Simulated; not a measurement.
**K3Sb with Ge replacing Sb: do the settings matter for the field gradients?**

Cell: a supercell of K3Sb (space group P6_3/mmc) built from an entry of the Crystallography Open Database (COD), with all atoms left at the host's positions.

Space group P-62m (No. 189); a = 10.4356, c = 10.6930 Å, γ = 120.00°.

```
site  Wyckoff  site symmetry       x       y       z
  K1       3f            m2m  0.6667  0.6667  0.0000
  K4       3g            m2m  0.6667  0.6667  0.5000
  K7       2e            3.m  0.0000  0.0000  0.3330
  K8       4h            3..  0.3333  0.6667  0.3330
 K10       6i            ..m  0.0000  0.6667  0.8330
  Ge       1a           -62m  0.0000  0.0000  0.0000
Sb20       2c           -6..  0.3333  0.6667  0.0000
Sb22       3g            m2m  0.0000  0.6667  0.5000
```

One atom of each set is listed.

Reference run. Computed with an electronic-structure code: DFT, PBE, plane waves and PAW, scalar-relativistic, 420 eV cutoff, Γ-centred 2×2×2 k-points, Fermi–Dirac smearing 0.01 eV, cell charge -1.

**Question.** The input is changed as follows: `scf.occupations.method`: fermi_dirac → cold; `scf.occupations.width`: 0.01 → 0.025. What happens to V_zz (10²¹ V/m²) and η?

**Answer.** 

```json
{"site": "K1", "V_zz reference": "3.47", "η reference": "0.08", "V_zz changed": "3.48", "η changed": "0.08"}
{"site": "K4", "V_zz reference": "3.62", "η reference": "0.02", "V_zz changed": "3.62", "η changed": "0.02"}
{"site": "K7", "V_zz reference": "-1.01", "η reference": "0.00", "V_zz changed": "-1.01", "η changed": "0.00"}
{"site": "K8", "V_zz reference": "-1.09", "η reference": "0.00", "V_zz changed": "-1.09", "η changed": "0.00"}
{"site": "K10", "V_zz reference": "-0.97", "η reference": "0.17", "V_zz changed": "-0.97", "η changed": "0.17"}
{"site": "Ge", "V_zz reference": "0.46", "η reference": "0.00", "V_zz changed": "0.44", "η changed": "0.00"}
{"site": "Sb20", "V_zz reference": "3.90", "η reference": "0.00", "V_zz changed": "3.95", "η changed": "0.00"}
{"site": "Sb22", "V_zz reference": "1.82", "η reference": "0.40", "V_zz changed": "1.85", "η changed": "0.39"}
```

The largest change of V_zz is on Sb20, from 3.90 to 3.95. In per cent, |V_zz| changes by 0 on K, +1 on Sb (all sites that start above 2). SCF iterations: 14 and 16.

On the reference run: The run isn't spin-polarised, and a state with spin may lie lower. The defect repeats with the cell of 24 atoms, so it feels its images: sites between two images don't show the values beside a lone defect, and zeros or small values of η there can come from the images' arrangement. K and Sb carry a gradient in the pure host already, so the values there aren't the defect's effect alone. A uniform background compensates the cell's charge. The defect cell has no gap above 0.1 eV on its mesh, so the values can hang on the smearing and the k-mesh. Without spin–orbit coupling (the program notes it for Sb) the gradients can shift by some per cent, and by up to a factor of two, as the program warns. With these PAW files V_zz is typically within 2 to 3 % of all-electron values, but misses above 10 % occur on Sb. The neighbours have not yet relaxed around the defect (largest force 0.17 eV/Å), so a real crystal will differ.

Cost: of two timed runs behind this (inputs of 24 atoms), the shorter took 64 s of wall time and the longer 66 s, on one thread of Arm Neoverse V2. Launch command: `dft run input.yaml --threads 1 --pin off --max-ram 3072MiB --backend cpu --events-out ev --progress --plain --runs-dir out`. The machines were shared, so the times are rough. The program was a development build.
